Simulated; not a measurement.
# PtSeS: biaxial strain in the a-b plane, part 4 of 4

How does PtSeS answer biaxial strain in the a-b plane between -3 and +2 %? At each strain the length and tilt of c and the atoms relax, within the symmetry that is left.

DFT PBE, scalar-relativistic, plane waves, PAW. Earlier steps stand in the parts before.

## Step 14: At +2.0 %

The input, input.yaml:

```yaml
crystal:
  lattice:
    - [3.7376881128, 0.0, 0.0]
    - [-1.8688440564, 3.2369328571, 0.0]
    - [0.0, 0.0, 6.2163316585]
  atoms:
    - { symbol: Pt, position: [0.3333333333, 0.6666666667, 0.0068995563] }
    - { symbol: Se, position: [0.0, 0.0, 0.7924944498] }
    - { symbol: S, position: [0.6666666667, 0.3333333333, 0.200605994] }
basis:
  ecutwfc: 420
kpoints:
  mp_grid: { grid: [9, 9, 4] }
hamiltonian:
  xc: pbe
scf:
  occupations: { method: gaussian, width: 0.02 }
output:
  forces: true
  stress: true
  eigenvalues: true
relax:
  adjacent_minimum: "off"
  f_tol: 0.008
  max_steps: 40
  cell: { stress_tol: 0.015, fix: [a, b, gamma] }
```

Command:

```bash
dft run input.yaml --threads 1 --pin off --max-ram 1331MiB --backend cpu --events-out ev --progress --plain --runs-dir out
```

What it wrote:

```text
Warning: RAYON_NUM_THREADS=1 ignored (pool sized by the plan → 1); use --threads N
Engine: dft, aarch64-unknown-linux-gnu
Pseudopotentials: kind: paw
Pseudopotential: Pt, paw, valence charge 18, recommended cutoff 420 eV (normal), Pt.paw
Pseudopotential: Se, paw, valence charge 16, recommended cutoff 420 eV (normal), Se.paw
Pseudopotential: S, paw, valence charge 6, recommended cutoff 420 eV (normal), S.paw
Functional definition: PBE
  parameter kappa = 0.804
  parameter beta = 0.06672455060314922
  exchange = pbe_x(kappa = kappa, mu = beta*pi^2/3)
  correlation = pbe_c(beta = beta)
Crystal: 3 atoms, lattice volume = 75.209 Å³
Basis set: ecut = 420 eV, 1473 PW (Γ), exchange–correlation on 50×50×90 points (8 copies of the dense FFT grid, shifted against one another)
Bands: 24, of which v1, the nominal top of the filled ones, is band 20 counted from 1 (19 counted from 0)
Symmetry: 6 space group operations
Space group: P3m1 (ITA 156), of the structure as read, at distance tolerance 4.2e-5 Å
k-points: 43 of 324 (time reversal used)
Non-local potential: Pt, projectors of the file, l = 0: 3, l = 1: 2, l = 2: 2, l = 3: 1
Non-local potential: Se, projectors of the file, l = 0: 2, l = 1: 2, l = 2: 3, l = 3: 1
Non-local potential: S, projectors of the file, l = 0: 2, l = 1: 2, l = 2: 2
PAW form: soft (Blöchl's): semilocal exchange-correlation on the pseudo side does not see the compensation charge
PAW one-centre angular grid: Pt, 590 points (default); XC on 64 Gauss nodes
PAW one-centre angular grid: Se, 590 points (default); XC on 64 Gauss nodes
PAW one-centre angular grid: S, 110 points (default); XC on 64 Gauss nodes
Initial density: superposition of atomic densities (neutral atoms: chi_scale 0, normalization atom), corrected by the library's trained network
Initial wavefunctions: pseudopotential atomic-orbital guess
Functional: x = pbe(κ = 0.804, μ = 0.2195149727645171), c = pbe(β = 0.06672455060314922)
SCF iter   1: F=—  HF=-18895.227165 eV  |F-HF|=—  |Δ(HF+E_count)|=         —  Δρ=2.49e-3  dr2=1.22e-2  ethr=1.77e-3  ⟨swp⟩=6.1  Hψ=4628  notcnv=0
preconditioner: auto → Resta (q_TF=auto, 2.456 Å⁻¹)  ε∞=6.2  [insulator: Δε(μ)=0.998 eV  Ē_g=8.823 eV  σ=0.020 eV  W_gap=1.00  n_scr=22 (ndim 8)  ℏωp=20.1 eV  f_vac=0.201  D(μ)=0.00/eV (n_scr^D=0)  ε∞_Penn≈6.2]
SCF iter   2: F=—  HF=-18895.226381 eV  |F-HF|=—  |Δ(HF+E_count)|=   7.84e-4  Δρ=1.30e-3  dr2=1.44e-3  ethr=3.04e-5  ⟨swp⟩=2.0  Hψ=1959  notcnv=0
SCF iter   3: F=—  HF=-18895.226384 eV  |F-HF|=—  |Δ(HF+E_count)|=   3.43e-6  Δρ=5.44e-4  dr2=4.13e-4  ethr=3.59e-6  ⟨swp⟩=2.4  Hψ=1741  notcnv=0
SCF iter   4: F=—  HF=-18895.226400 eV  |F-HF|=—  |Δ(HF+E_count)|=   1.56e-5  Δρ=1.51e-4  dr2=2.66e-5  ethr=1.03e-6  ⟨swp⟩=2.0  Hψ=1586  notcnv=0
SCF iter   5: F=—  HF=-18895.226452 eV  |F-HF|=—  |Δ(HF+E_count)|=   5.22e-5  Δρ=8.09e-5  dr2=8.81e-6  ethr=6.66e-8  ⟨swp⟩=2.0  Hψ=1715  notcnv=0
SCF iter   6: F=—  HF=-18895.226457 eV  |F-HF|=—  |Δ(HF+E_count)|=   4.98e-6  Δρ=5.25e-5  dr2=3.11e-6  ethr=2.20e-8  ⟨swp⟩=2.0  Hψ=1415  notcnv=0
SCF iter   7: F=—  HF=-18895.226458 eV  |F-HF|=—  |Δ(HF+E_count)|=   3.78e-7  Δρ=1.62e-5  dr2=2.39e-7  ethr=7.77e-9  ⟨swp⟩=2.0  Hψ=1369  notcnv=0
SCF iter   8: F=-18895.226458 eV  HF=-18895.226458 eV  |F-HF|=3.19e-8  |Δ(HF+E_count)|=   4.06e-7  Δρ=3.67e-6  dr2=1.38e-8  ethr=2.50e-10  ⟨swp⟩=5.8  Hψ=4227  notcnv=0
SCF 1 converged in 8 iterations: F = -18895.226458 eV  dr2 = 1.38e-8
relax step   1: F+E_penalty+E_count = -18895.22645801 eV  Δ(F+E_penalty+E_count) = +0.000e0 eV  max|allowed force component| = 4.562e-1 eV/Å  Δτ_max = 0.0000 Å  P = -3.973 GPa  Ω = 75.209 Å³  fix = [a, b, gamma]  reactions: a -4.776, b -4.776 GPa  (8 SCF iters, dr2 threshold 1.00e-7 eV, accepted)
[... 13 lines left out ...]
relax step   2: F+E_penalty+E_count = -18895.23055483 eV  Δ(F+E_penalty+E_count) = -4.097e-3 eV  max|allowed force component| = 4.693e-1 eV/Å  Δτ_max = 0.0733 Å  P = -0.274 GPa  Ω = 74.993 Å³  energy of the carried Pulay correction = +3.130e-5 eV  fix = [a, b, gamma]  reactions: a -1.336, b -1.336 GPa  (7 SCF iters, dr2 threshold 3.00e-7 eV, accepted)
[... 21 lines left out ...]
relax step   4: F+E_penalty+E_count = -18895.24382379 eV  Δ(F+E_penalty+E_count) = -8.866e-5 eV  max|allowed force component| = 2.546e-3 eV/Å  Δτ_max = 0.0015 Å  P = -2.036 GPa  Ω = 74.718 Å³  energy of the carried Pulay correction = +7.103e-5 eV  fix = [a, b, gamma]  reactions: a -3.019, b -3.019 GPa  (5 SCF iters, dr2 threshold 3.68e-8 eV, accepted)
[... 27 lines left out ...]
relax step   6: F+E_penalty+E_count = -18895.24485858 eV  Δ(F+E_penalty+E_count) = -7.814e-4 eV  max|allowed force component| = 3.991e-2 eV/Å  Δτ_max = 0.0631 Å  P = -1.796 GPa  Ω = 70.523 Å³  energy of the carried Pulay correction = +6.976e-4 eV  fix = [a, b, gamma]  reactions: a -2.821, b -2.821 GPa  (9 SCF iters, dr2 threshold 8.00e-9 eV, accepted)
[... 11 lines left out ...]
relax step   7: F+E_penalty+E_count = -18895.24485043 eV  Δ(F+E_penalty+E_count) = +8.148e-6 eV  max|allowed force component| = 3.135e-3 eV/Å  Δτ_max = 0.0295 Å  P = -2.034 GPa  Ω = 72.353 Å³  energy of the carried Pulay correction = +4.199e-4 eV  fix = [a, b, gamma]  reactions: a -3.034, b -3.034 GPa  (7 SCF iters, dr2 threshold 1.61e-7 eV, accepted)
[... 4 lines left out ...]
Step cancelled. What follows is not a result of the run: it is the report of the last solve that finished, which converged after 7 SCF iterations.
Free energy (F): -18895.244850 eV
Harris-Foulkes:  -18895.244850 eV  (|F-HF|=1.24e-8)
Internal energy: -18895.244850 eV  (E = F + TS)
E sigma→0 (E₀):  -18895.244850 eV
Fermi energy:    8.602147 eV
--- Per-component energies (eV) ---
  E_band       = -778.388664
  E_kinetic    = 858.924761
  E_local      = -6472.412497  (includes V_loc(G=0)·N_el)
  E_nonlocal   = -367.769230
  E_hartree    = 2882.362127
  E_xc         = -461.718066
  E_vxc        = -486.589002  (∫ρ·V_xc dr)
  E_paw        = -11965.722300  (= ΣΔE_a)
  E_vpaw       = -75.278282  (= ΣTr[D̂ρ^β])
  E_aug_tail   = -0.000345  (compensation charges beyond the density's cutoff)
  E_ewald      = -3368.909299
  E_smearing   = -0.000000  (= −TS)
  E_closure    = -0.000000  (closes the sum)
  Σ components = -18895.244850   (vs F -18895.244850, Δ=0.00e0)
--- Forces (eV/Å), atoms counted from 1 ---
  atom   1  Pt     0.00000000     0.00000000    -0.00055971
  atom   2  Se     0.00000000    -0.00000000     0.00313120
  atom   3  S      0.00000000     0.00000000    -0.00258256
  max |Σ_I F_I| component: 1.11e-5 eV/Å
--- Stress (GPa, compression-positive) ---
       -3.058288       0.000000       0.000000
        0.000000      -3.058288      -0.000000
        0.000000      -0.000000      -0.057666
  P = ⅓ Tr σ = -2.0581 GPa (-20.581 kbar)
--- Band table (eV; the first three rows and the last of 43) ---
  k-point 0: bands = ["-90.6818", "-44.9229", "-44.9229", "-44.7729", "-39.6568", "-39.6568", "-39.6165", "-39.6165", "-39.6014", "-6.1781", "-3.9868", "2.4799", "2.4799", "2.6509", "4.9886", "4.9886", "6.6312", "7.4980", "7.4980", "7.9296", "10.6233", "10.6233", "12.5823", "13.3494"]
  k-point 1: bands = ["-90.6818", "-44.9229", "-44.9229", "-44.7729", "-39.6568", "-39.6568", "-39.6165", "-39.6165", "-39.6014", "-6.1426", "-4.0697", "2.4823", "2.4823", "2.8844", "4.9869", "4.9869", "6.6134", "7.4663", "7.4728", "7.4728", "10.6828", "10.6828", "13.1359", "13.5675"]
  k-point 2: bands = ["-90.6818", "-44.9229", "-44.9229", "-44.7729", "-39.6568", "-39.6568", "-39.6165", "-39.6165", "-39.6014", "-6.1049", "-4.1532", "2.4847", "2.4847", "3.1492", "4.9851", "4.9851", "6.5579", "7.0579", "7.4482", "7.4482", "10.7430", "10.7430", "13.4851", "14.1605"]
  k-point 42: bands = ["-90.6816", "-44.9304", "-44.9297", "-44.7718", "-39.6569", "-39.6565", "-39.6168", "-39.6161", "-39.6012", "-4.6312", "-4.2615", "2.5452", "2.8174", "2.9735", "4.3370", "4.5419", "5.1925", "5.6495", "6.6340", "6.8421", "9.7263", "10.1605", "14.5051", "15.8064"]
End of that report.
Error: SIGTERM received: cancelled by the caller after 1 completed SCF iterations
```

It took 2 min on 1 thread of an Arm CPU, shared host.

The run hit its time limit, so its numbers aren't used.

## Step 15: The cell strained by -3.0 %

The input, input.yaml:

```yaml
crystal:
  lattice:
    - [3.5544681073, 0.0, 0.0]
    - [-1.7772340536, 3.0782596778, 0.0]
    - [0.0, 0.0, 6.4050866683]
  atoms:
    - { symbol: Pt, position: [0.3333333333, 0.6666666667, 0.0070973474] }
    - { symbol: Se, position: [0.0, 0.0, 0.7966137646] }
    - { symbol: S, position: [0.6666666667, 0.3333333333, 0.196288888] }
basis:
  ecutwfc: 420
kpoints:
  mp_grid: { grid: [9, 9, 4] }
hamiltonian:
  xc: pbe
scf:
  occupations: { method: gaussian, width: 0.02 }
output:
  forces: true
  stress: true
  eigenvalues: true
relax:
  adjacent_minimum: "off"
  f_tol: 0.008
  max_steps: 40
  cell: { stress_tol: 0.015, fix: [a, b, gamma] }
```

Command:

```bash
dft run input.yaml --threads 1 --pin off --max-ram 1331MiB --backend cpu --events-out ev --progress --plain --runs-dir out
```

What it wrote:

```text
Warning: RAYON_NUM_THREADS=1 ignored (pool sized by the plan → 1); use --threads N
Engine: dft, aarch64-unknown-linux-gnu
Pseudopotentials: kind: paw
Pseudopotential: Pt, paw, valence charge 18, recommended cutoff 420 eV (normal), Pt.paw
Pseudopotential: Se, paw, valence charge 16, recommended cutoff 420 eV (normal), Se.paw
Pseudopotential: S, paw, valence charge 6, recommended cutoff 420 eV (normal), S.paw
Functional definition: PBE
  parameter kappa = 0.804
  parameter beta = 0.06672455060314922
  exchange = pbe_x(kappa = kappa, mu = beta*pi^2/3)
  correlation = pbe_c(beta = beta)
Crystal: 3 atoms, lattice volume = 70.082 Å³
Basis set: ecut = 420 eV, 1335 PW (Γ), exchange–correlation on 48×48×90 points (8 copies of the dense FFT grid, shifted against one another)
Bands: 24, of which v1, the nominal top of the filled ones, is band 20 counted from 1 (19 counted from 0)
Symmetry: 6 space group operations
Space group: P3m1 (ITA 156), of the structure as read, at distance tolerance 4.1e-5 Å
k-points: 43 of 324 (time reversal used)
Non-local potential: Pt, projectors of the file, l = 0: 3, l = 1: 2, l = 2: 2, l = 3: 1
Non-local potential: Se, projectors of the file, l = 0: 2, l = 1: 2, l = 2: 3, l = 3: 1
Non-local potential: S, projectors of the file, l = 0: 2, l = 1: 2, l = 2: 2
PAW form: soft (Blöchl's): semilocal exchange-correlation on the pseudo side does not see the compensation charge
PAW one-centre angular grid: Pt, 590 points (default); XC on 64 Gauss nodes
PAW one-centre angular grid: Se, 590 points (default); XC on 64 Gauss nodes
PAW one-centre angular grid: S, 110 points (default); XC on 64 Gauss nodes
Initial density: superposition of atomic densities (neutral atoms: chi_scale 0, normalization atom), corrected by the library's trained network
Initial wavefunctions: pseudopotential atomic-orbital guess
Functional: x = pbe(κ = 0.804, μ = 0.2195149727645171), c = pbe(β = 0.06672455060314922)
SCF iter   1: F=—  HF=-18895.173178 eV  |F-HF|=—  |Δ(HF+E_count)|=         —  Δρ=2.84e-3  dr2=1.43e-2  ethr=1.77e-3  ⟨swp⟩=6.1  Hψ=4842  notcnv=0
preconditioner: auto → Resta (q_TF=auto, 2.485 Å⁻¹)  ε∞=5.8  [insulator: Δε(μ)=1.324 eV  Ē_g=9.481 eV  σ=0.020 eV  W_gap=1.00  n_scr=22 (ndim 8)  ℏωp=20.8 eV  f_vac=0.208  D(μ)=0.00/eV (n_scr^D=0)  ε∞_Penn≈5.8]
SCF iter   2: F=—  HF=-18895.171748 eV  |F-HF|=—  |Δ(HF+E_count)|=   1.43e-3  Δρ=1.47e-3  dr2=1.63e-3  ethr=3.58e-5  ⟨swp⟩=2.0  Hψ=1891  notcnv=0
SCF iter   3: F=—  HF=-18895.171743 eV  |F-HF|=—  |Δ(HF+E_count)|=   4.76e-6  Δρ=6.27e-4  dr2=4.39e-4  ethr=4.07e-6  ⟨swp⟩=2.4  Hψ=1686  notcnv=0
SCF iter   4: F=—  HF=-18895.171749 eV  |F-HF|=—  |Δ(HF+E_count)|=   6.09e-6  Δρ=1.56e-4  dr2=2.81e-5  ethr=1.10e-6  ⟨swp⟩=2.0  Hψ=1369  notcnv=0
SCF iter   5: F=—  HF=-18895.171781 eV  |F-HF|=—  |Δ(HF+E_count)|=   3.15e-5  Δρ=7.82e-5  dr2=7.62e-6  ethr=7.04e-8  ⟨swp⟩=2.0  Hψ=1678  notcnv=0
SCF iter   6: F=—  HF=-18895.171786 eV  |F-HF|=—  |Δ(HF+E_count)|=   4.85e-6  Δρ=4.76e-5  dr2=2.30e-6  ethr=1.91e-8  ⟨swp⟩=2.0  Hψ=1428  notcnv=0
SCF iter   7: F=—  HF=-18895.171786 eV  |F-HF|=—  |Δ(HF+E_count)|=   3.97e-7  Δρ=1.52e-5  dr2=2.21e-7  ethr=5.75e-9  ⟨swp⟩=2.0  Hψ=1395  notcnv=0
SCF iter   8: F=-18895.171786 eV  HF=-18895.171786 eV  |F-HF|=3.44e-8  |Δ(HF+E_count)|=   3.37e-7  Δρ=3.58e-6  dr2=1.48e-8  ethr=2.50e-10  ⟨swp⟩=6.1  Hψ=4299  notcnv=0
SCF 1 converged in 8 iterations: F = -18895.171786 eV  dr2 = 1.48e-8
relax step   1: F+E_penalty+E_count = -18895.17178648 eV  Δ(F+E_penalty+E_count) = +0.000e0 eV  max|allowed force component| = 7.154e-1 eV/Å  Δτ_max = 0.0000 Å  P = +6.854 GPa  Ω = 70.082 Å³  fix = [a, b, gamma]  reactions: a +8.263, b +8.263 GPa  (8 SCF iters, dr2 threshold 1.00e-7 eV, accepted)
[... 14 lines left out ...]
relax step   2: F+E_penalty+E_count = -18895.19861537 eV  Δ(F+E_penalty+E_count) = -2.683e-2 eV  max|allowed force component| = 3.528e-1 eV/Å  Δτ_max = 0.0749 Å  P = +1.788 GPa  Ω = 70.320 Å³  energy of the carried Pulay correction = -3.945e-5 eV  fix = [a, b, gamma]  reactions: a +3.517, b +3.517 GPa  (8 SCF iters, dr2 threshold 3.00e-7 eV, accepted)
[... 11 lines left out ...]
relax step   3: F+E_penalty+E_count = -18895.20613467 eV  Δ(F+E_penalty+E_count) = -7.519e-3 eV  max|allowed force component| = 3.014e-2 eV/Å  Δτ_max = 0.0256 Å  P = +3.245 GPa  Ω = 70.358 Å³  energy of the carried Pulay correction = -4.572e-5 eV  fix = [a, b, gamma]  reactions: a +4.849, b +4.849 GPa  (7 SCF iters, dr2 threshold 3.00e-7 eV, accepted)
[... 9 lines left out ...]
relax step   4: F+E_penalty+E_count = -18895.20630270 eV  Δ(F+E_penalty+E_count) = -1.680e-4 eV  max|allowed force component| = 2.161e-2 eV/Å  Δτ_max = 0.0056 Å  P = +3.231 GPa  Ω = 70.636 Å³  energy of the carried Pulay correction = -9.135e-5 eV  fix = [a, b, gamma]  reactions: a +4.830, b +4.830 GPa  (5 SCF iters, dr2 threshold 5.68e-8 eV, accepted)
[... 13 lines left out ...]
relax step   5: F+E_penalty+E_count = -18895.20669799 eV  Δ(F+E_penalty+E_count) = -3.953e-4 eV  max|allowed force component| = 1.951e-2 eV/Å  Δτ_max = 0.0353 Å  P = +3.201 GPa  Ω = 72.421 Å³  energy of the carried Pulay correction = -3.809e-4 eV  fix = [a, b, gamma]  reactions: a +4.758, b +4.758 GPa  (8 SCF iters, dr2 threshold 2.92e-8 eV, accepted)
[... 12 lines left out ...]
relax step   6: F+E_penalty+E_count = -18895.20668501 eV  Δ(F+E_penalty+E_count) = +1.298e-5 eV  max|allowed force component| = 9.850e-3 eV/Å  Δτ_max = 0.0064 Å  P = +3.130 GPa  Ω = 72.816 Å³  energy of the carried Pulay correction = -4.441e-4 eV  fix = [a, b, gamma]  reactions: a +4.682, b +4.682 GPa  (7 SCF iters, dr2 threshold 2.38e-8 eV, accepted)
Crystal: 3 atoms, lattice volume = 72.988 Å³
Basis set: ecut = 420 eV, 1409 PW (Γ), exchange–correlation on 48×48×90 points (8 copies of the dense FFT grid, shifted against one another)
iter 1 solved again at ethr=1.08e-7 eV; its pass at ethr=3.10e-3 eV (dr2=4.30e-5 eV) is discarded
SCF iter   1: F=—  HF=-18895.206652 eV  |F-HF|=—  |Δ(HF+E_count)|=         —  Δρ=2.58e-4  dr2=2.83e-5  ethr=1.08e-7  ⟨swp⟩=3.0  Hψ=5854  notcnv=0
preconditioner: auto → Resta (q_TF=auto, 2.468 Å⁻¹)  ε∞=5.9  [insulator: Δε(μ)=1.329 eV  Ē_g=9.234 eV  σ=0.020 eV  W_gap=1.00  n_scr=22 (ndim 8)  ℏωp=20.4 eV  f_vac=0.224  D(μ)=0.00/eV (n_scr^D=0)  ε∞_Penn≈5.9]
Step cancelled. What follows is not a result of the run: it is the report of the last solve that finished, which converged after 7 SCF iterations.
Free energy (F): -18895.206685 eV
Harris-Foulkes:  -18895.206685 eV  (|F-HF|=7.35e-10)
Internal energy: -18895.206685 eV  (E = F + TS)
E sigma→0 (E₀):  -18895.206685 eV
Fermi energy:    8.483021 eV
--- Per-component energies (eV) ---
  E_band       = -783.719847
  E_kinetic    = 862.512687
  E_local      = -7190.711687  (includes V_loc(G=0)·N_el)
  E_nonlocal   = -367.948652
  E_hartree    = 3238.007122
  E_xc         = -463.149772
  E_vxc        = -488.508269  (∫ρ·V_xc dr)
  E_paw        = -11965.681876  (= ΣΔE_a)
  E_vpaw       = -75.081499  (= ΣTr[D̂ρ^β])
  E_aug_tail   = -0.000331  (compensation charges beyond the density's cutoff)
  E_ewald      = -3008.234178
  E_smearing   = -0.000000  (= −TS)
  E_closure    = -0.000000  (closes the sum)
  Σ components = -18895.206685   (vs F -18895.206685, Δ=0.00e0)
--- Forces (eV/Å), atoms counted from 1 ---
  atom   1  Pt     0.00000000     0.00000000     0.00984888
  atom   2  Se    -0.00000000    -0.00000000    -0.00789880
  atom   3  S      0.00000000     0.00000000    -0.00195255
  max |Σ_I F_I| component: 2.47e-6 eV/Å
--- Stress (GPa, compression-positive) ---
        4.656497       0.000000       0.000000
        0.000000       4.656497       0.000000
        0.000000       0.000000       0.000032
  P = ⅓ Tr σ = 3.1043 GPa (31.043 kbar)
--- Band table (eV; the first three rows and the last of 43) ---
  k-point 0: bands = ["-90.8166", "-45.0245", "-45.0190", "-45.0190", "-39.6477", "-39.6477", "-39.6187", "-39.6187", "-39.6072", "-6.4670", "-4.5020", "2.1581", "2.4398", "2.4398", "4.7827", "4.7827", "6.2424", "7.3595", "7.7352", "7.7352", "10.8245", "10.8245", "12.7190", "13.6414"]
  k-point 1: bands = ["-90.8166", "-45.0245", "-45.0190", "-45.0190", "-39.6477", "-39.6477", "-39.6187", "-39.6187", "-39.6072", "-6.4525", "-4.5363", "2.2776", "2.4403", "2.4403", "4.7824", "4.7824", "6.2446", "7.0560", "7.7267", "7.7267", "10.8464", "10.8464", "13.2380", "13.7806"]
  k-point 2: bands = ["-90.8166", "-45.0245", "-45.0190", "-45.0190", "-39.6477", "-39.6477", "-39.6187", "-39.6187", "-39.6072", "-6.4377", "-4.5707", "2.4055", "2.4408", "2.4408", "4.7820", "4.7820", "6.2489", "6.7657", "7.7182", "7.7182", "10.8685", "10.8685", "13.5574", "14.5166"]
  k-point 42: bands = ["-90.8161", "-45.0337", "-45.0326", "-45.0222", "-39.6473", "-39.6468", "-39.6190", "-39.6183", "-39.6064", "-4.6955", "-4.4268", "2.3486", "2.5019", "2.6009", "4.0519", "4.2739", "4.9825", "5.4249", "6.7214", "6.9327", "9.5387", "10.0827", "14.3924", "15.5317"]
End of that report.
Error: SIGTERM received: cancelled by the caller after 1 completed SCF iterations
```

It took 97 s on 1 thread of an Arm CPU, shared host.

The run hit its time limit, so its numbers aren't used.

## Step 16: The series

```tsv
strain (%)	ΔE (meV/atom)	a (Å)	b (Å)	c (Å)	σxx	σyy	σzz	gap (eV)
-2.0	9.4	3.591	3.591	6.557	3.07	3.07	0.00	1.20 i
-1.0	2.3	3.628	3.628	6.428	1.52	1.52	0.00	1.13 i
+0.0	0.0	3.664	3.664	6.292	-0.01	-0.01	0.00	1.02 i
+1.0	2.3	3.701	3.701	6.118	-1.52	-1.52	0.00	0.89 i
```

ΔE is over the unstrained cell. Stress in GPa, positive in compression, on the Cartesian axes of the input. Gaps are Kohn-Sham gaps over the whole zone (d direct, i indirect).

## Step 17: Summary of results

The summary covers parts 1 to 4.

| quantity | value |
| --- | --- |
| largest energy cost | 9.4 meV/atom at -2.0 % |
| (1/V) d²E/dε², innermost pair | 303 GPa |
| strain of the free axis c per applied strain | -2.46 |
| gap shift, negative and positive side | -101, -133 meV per % |
| step 5, run with xc scan0x (against step 4) | refused |
| step 9, run with xc_grid 2, basis.precision f64, eigensolver.kind davidson (against step 8) | 0.0 meV/atom |
| step 12, run with mp_grid.shift [0.5, 0.5, 0.5] (against step 11) | -0.1 meV/atom |

The pair at ±1.0 % gives a curvature of 303 GPa, a rough value of twice the biaxial modulus; so few points cannot test it. The free axis c moves against the applied strain (factor -2.46). The gap runs from 1.20 eV at -2.0 % through 1.02 to 0.89 eV at +1.0 %. Spin-orbit coupling is left out, which matters for the bands of Pt. Layers here are held mostly by dispersion, which this level lacks, so their spacing and the stiffness across them are unreliable there.
